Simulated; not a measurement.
A run of the program is set up as follows.

input.yaml

```yaml
crystal:
  lattice:
    - [2.81470904, 0.0, 0.0]
    - [0.0, 2.81470904, 0.0]
    - [0.0, 0.0, 3.86576424]
  atoms:
    - { symbol: Pd, position: [0.5, 0.5, 0.5] }
    - { symbol: Ti, position: [0.0, 0.0, 0.0] }
kpoints:
  mp_grid: { grid: [9, 9, 7] }
  band_path:
    path:
      - [0.0, 0.0, 0.0]
      - [0.0, 0.5, 0.0]
      - [0.5, 0.5, 0.0]
      - [0.0, 0.0, 0.0]
      - [0.0, 0.0, 0.5]
      - [0.0, 0.5, 0.5]
      - [0.5, 0.5, 0.5]
      - [0.0, 0.0, 0.5]
    npoints: 8
scf:
  occupations: { method: fermi_dirac, width: 0.05 }
hamiltonian:
  xc: r2scan
  pseudopotentials: { kind: all_electron, lapw: { basis_error: 0.001 } }
output:
  forces: true
  stress: true
  eigenvalues: true
```

Potentials or basis: all-electron LAPW, scalar-relativistic.

Run with:

```console
$ dft run input.yaml --threads 1 --pin off --max-ram 3072MiB --backend cpu --events-out ev --progress --plain --runs-dir out
```

Question: Predict the band gap along the path.

Answer: None (metal or under the smearing width).

Question: Predict the pressure.

Answer: -0.2 GPa.

Stress tensor (GPa, compression positive):
```
 0.23  0.00  0.00
 0.00  0.23  0.00
 0.00  0.00 -1.06
```

Timing: the r2SCAN band structure behind this (2 atoms in its input) needed 28 s (wall time) on one thread of Arm Neoverse V2, with a peak memory of 0.44 GiB. The host was shared, and the program was a development build.
